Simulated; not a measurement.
**SrGaSiH: what changed settings do**

All trials start from this input:

```yaml
crystal:
  lattice:
    - [4.1880995698, 0.0, 0.0]
    - [-2.0940497849, 3.627000621, 0.0]
    - [0.0, 0.0, 5.0025]
  atoms:
    - { symbol: Sr, position: [0.0, 0.0, 0.0] }
    - { symbol: Ga, position: [0.6666666667, 0.3333333333, 0.5494] }
    - { symbol: Si, position: [0.3333333333, 0.6666666667, 0.4444] }
    - { symbol: H, position: [0.6666666667, 0.3333333333, 0.9031] }
basis:
  ecutwfc: 420
kpoints:
  mp_grid: { grid: [6, 6, 4] }
hamiltonian:
  xc: pbe
scf:
  occupations: { method: gaussian, width: 0.1 }
output:
  forces: true
  stress: true
  eigenvalues: true
```

Command:

```bash
dft run input.yaml --threads 1 --pin off --max-ram 1331MiB --backend cpu --events-out ev --progress --plain --runs-dir out
```

The run converges in 7 SCF iterations on 24 irreducible k-points: pressure 0.01 GPa, largest force 0.011 eV/Å, gap on the sampled k-points 0.47 eV.

The inputs are trials, many of them unsound on purpose. Their numbers show the effect of the settings and aren't properties of the material. Each trial's input is given as a difference from the reference's; energies are extrapolated to zero smearing where there is one, and pressure is positive in compression. Charged cells sit in a uniform background, and their pressures hang on that convention.

Trial 1:

```diff
-basis:
-  ecutwfc: 420
+basis: {}
 kpoints:
-  mp_grid: { grid: [6, 6, 4] }
+  mp_grid: { kspacing: 0.51 }
 scf:
+  mixing: { beta: 0.24, ndim: 4, q_tf: 1.8 }
+  max_iter: 83
```

What does the program give?

The run converges in 6 SCF iterations on 9 irreducible k-points: energy 20.6 meV per atom above the reference, pressure 0.02 GPa, largest force 0.026 eV/Å, gap on the sampled k-points 0.77 eV.

Trial 2:

```diff
 kpoints:
-  mp_grid: { grid: [6, 6, 4] }
+  mp_grid: { grid: [3, 3, 1] }
```

How does this run end?

The run converges in 7 SCF iterations on 3 irreducible k-points: energy 289 meV per atom above the reference, pressure 0.91 GPa, largest force 0.195 eV/Å, gap on the sampled k-points 1.37 eV.

Trial 3:

```diff
 kpoints:
-  mp_grid: { grid: [6, 6, 4] }
+  mp_grid: { kspacing: 0.37 }
 scf:
-  occupations: { method: gaussian, width: 0.1 }
+  occupations: { method: fixed }
```

What happens?

The run converges in 7 SCF iterations on 17 irreducible k-points: energy 5.78 meV per atom above the reference, pressure -0.01 GPa, largest force 0.011 eV/Å, gap on the sampled k-points 0.63 eV.

Trial 4 (volume scaled):

```diff
 crystal:
   lattice:
-    - [4.1880995698, 0.0, 0.0]
-    - [-2.0940497849, 3.627000621, 0.0]
-    - [0.0, 0.0, 5.0025]
+    - [3.9641396815, 0.0, 0.0]
+    - [-1.9820698407, 3.4330456683, 0.0]
+    - [0.0, 0.0, 4.7349898029]
 basis:
-  ecutwfc: 420
+  ecutwfc: 340
+  xc_grid: 4
 kpoints:
-  mp_grid: { grid: [6, 6, 4] }
+  mp_grid: { kspacing: 1.1 }
 hamiltonian:
-  xc: pbe
+  xc: pw92
+  hubbard: { sites: [{ species: Ga, l: d, u_eff: 3.7 }] }
 scf:
-  occupations: { method: gaussian, width: 0.1 }
+  occupations: { method: tetrahedron_uncorrected }
+  max_iter: 20
```

How does this run end?

The run converges in 8 SCF iterations on 4 irreducible k-points: pressure 8.36 GPa, largest force 0.970 eV/Å, gap on the sampled k-points 0.18 eV. It warns that the printed bands weren't solved further after the SCF; that the cutoff lies under the recommended one, 420 eV for these potentials. Under a U the state reached may not be the lowest.

Trial 5:

```diff
 kpoints:
-  mp_grid: { grid: [6, 6, 4] }
+  mp_grid: { kspacing: 0.64 }
 hamiltonian:
+  dispersion: none
 scf:
+  mixing: { algorithm: anderson }
+  initial_density: { chi_scale: 0, normalization: atom }
+  max_iter: 97
```

What happens?

The run converges in 9 SCF iterations on 6 irreducible k-points: pressure 0.00 GPa, largest force 0.028 eV/Å, gap on the sampled k-points 0.81 eV.

Trial 6 (origin moved):

```diff
 crystal:
   atoms:
-    - { symbol: Sr, position: [0.0, 0.0, 0.0] }
-    - { symbol: Ga, position: [0.6666666667, 0.3333333333, 0.5494] }
-    - { symbol: Si, position: [0.3333333333, 0.6666666667, 0.4444] }
-    - { symbol: H, position: [0.6666666667, 0.3333333333, 0.9031] }
+    - { symbol: Sr, position: [0.666, 0.609, 0.825] }
+    - { symbol: Ga, position: [1.3326666667, 0.9423333333, 1.3744] }
+    - { symbol: Si, position: [0.9993333333, 1.2756666667, 1.2694] }
+    - { symbol: H, position: [1.3326666667, 0.9423333333, 1.7281] }
+total_charge: -0.1
-basis:
-  ecutwfc: 420
+basis: {}
 scf:
-  occupations: { method: gaussian, width: 0.1 }
+  occupations: { method: fixed }
+  max_iter: 30
+  convergence: { dr2_threshold: "1e-4 eV" }
```

What does the program give?

The program refuses the input:

```text
Error: inconsistent input (total_charge, scf.occupations.method): -0.1 gives a fractional electron count (28.100) which fixed/explicit occupations and the σ = 0 step fill (a smearing width below the step floor) cannot realise — use a smearing method with a finite width, such as fermi_dirac, or give a charge that leaves a whole count
```

Next try, with these keys changed back:

```diff
 scf:
-  occupations: { method: fixed }
+  occupations: { method: gaussian, width: 0.1 }
```

The run converges in 6 SCF iterations on 24 irreducible k-points: pressure -0.88 GPa (with the neutralising background of the charged cell), largest force 0.107 eV/Å, no gap. It warns that the SCF threshold is loose for the forces; that the SCF threshold is loose for the stress.

Trial 7:

```diff
 basis:
-  ecutwfc: 420
+  ecutwfc: 500
 kpoints:
-  mp_grid: { grid: [6, 6, 4] }
+  mp_grid: { kspacing: 1.2 }
+  band_path: { path: [[0, 0, 0], [0.5, 0, 0], [0.5, 0.5, 0.5]], npoints: 8 }
 hamiltonian:
-  xc: pbe
+  xc: r2scan
```

How does this run end?

The run converges in 7 SCF iterations on 4 irreducible k-points: pressure -0.05 GPa, largest force 0.592 eV/Å, gap on the sampled k-points 0.65 eV.

Trial 8 (one atom moved):

```diff
 crystal:
   atoms:
-    - { symbol: Si, position: [0.3333333333, 0.6666666667, 0.4444] }
+    - { symbol: Si, position: [0.4022608098, 0.8045216196, 0.4444] }
 kpoints:
-  mp_grid: { grid: [6, 6, 4] }
+  mp_grid: { grid: [3, 3, 2] }
 hamiltonian:
+  hubbard: { sites: [{ species: Ga, l: d, u_eff: 1.6 }] }
 scf:
-  occupations: { method: gaussian, width: 0.1 }
+  occupations: { method: fixed }
+  n_extra_bands: 2
+  max_iter: 40
```

What happens?

The run converges in 8 SCF iterations on 8 irreducible k-points: pressure 7.40 GPa, largest force 8.115 eV/Å, no gap. It warns that bands overlap at the filling; that the bands looked metallic on the way.

Trial 9:

```diff
 hamiltonian:
-  xc: pbe
+  xc: pbesol
 scf:
-  occupations: { method: gaussian, width: 0.1 }
+  occupations: { method: gaussian, width: "0.02 Ry" }
```

How does this run end?

The run converges in 7 SCF iterations on 24 irreducible k-points: pressure -2.38 GPa, largest force 0.037 eV/Å.

Trial 10:

```diff
+total_charge: -0.1
 basis:
-  ecutwfc: 420
+  ecutwfc: 460
+  ecutrho_ratio: 12
 kpoints:
-  mp_grid: { grid: [6, 6, 4] }
+  mp_grid: { grid: [2, 3, 1] }
 scf:
-  occupations: { method: gaussian, width: 0.1 }
+  occupations: { method: cold, width: 0.037 }
+  mixing: { globalisation: backtrack }
+  max_iter: 80
+  convergence: { dr2_threshold: "1e-10 eV" }
```

What does the program give?

The run converges in 12 SCF iterations on 4 irreducible k-points: pressure 0.07 GPa (with the neutralising background of the charged cell), largest force 0.359 eV/Å, no gap. It warns that the mesh lowers the symmetry.

Trial 11 (origin moved):

```diff
 crystal:
   atoms:
-    - { symbol: Sr, position: [0.0, 0.0, 0.0] }
-    - { symbol: Ga, position: [0.6666666667, 0.3333333333, 0.5494] }
-    - { symbol: Si, position: [0.3333333333, 0.6666666667, 0.4444] }
-    - { symbol: H, position: [0.6666666667, 0.3333333333, 0.9031] }
+    - { symbol: Sr, position: [0.579, 0.173, 0.825] }
+    - { symbol: Ga, position: [1.2456666667, 0.5063333333, 1.3744] }
+    - { symbol: Si, position: [0.9123333333, 0.8396666667, 1.2694] }
+    - { symbol: H, position: [1.2456666667, 0.5063333333, 1.7281] }
 hamiltonian:
-  xc: pbe
+  xc: revpbe
 scf:
+  convergence: { dr2_threshold: "1e-13 eV" }
```

How does this run end?

The run converges in 11 SCF iterations on 24 irreducible k-points: pressure 1.37 GPa, largest force 0.027 eV/Å, gap on the sampled k-points 0.52 eV. Forces of revPBE on these PAW sets can be off by 10 %.

Trial 12:

```diff
 basis:
+  ecutrho_ratio: 3
 kpoints:
-  mp_grid: { grid: [6, 6, 4] }
+  mp_grid: { grid: [3, 3, 1] }
 hamiltonian:
+  dispersion: d4
```

What happens?

The run converges in 7 SCF iterations on 3 irreducible k-points: pressure -1.04 GPa, largest force 0.189 eV/Å, gap on the sampled k-points 1.37 eV. It warns that the density cutoff lies under the recommended one.

Cost: 13 of the runs behind this (inputs of 4 atoms) took 2.4 to 12 s of wall time each (median 6.4 s), on one thread (processor not recorded). Among them: PBE+D4 single point, 2.6 s; PBE single point (7 runs), 2.4 to 9.6 s each; PBE+U single point, 7.8 s; PBEsol single point, 8.2 s; revPBE single point, 9 s; r2SCAN single point, 12 s. Each time covers all that its run computed. The program was a development build.
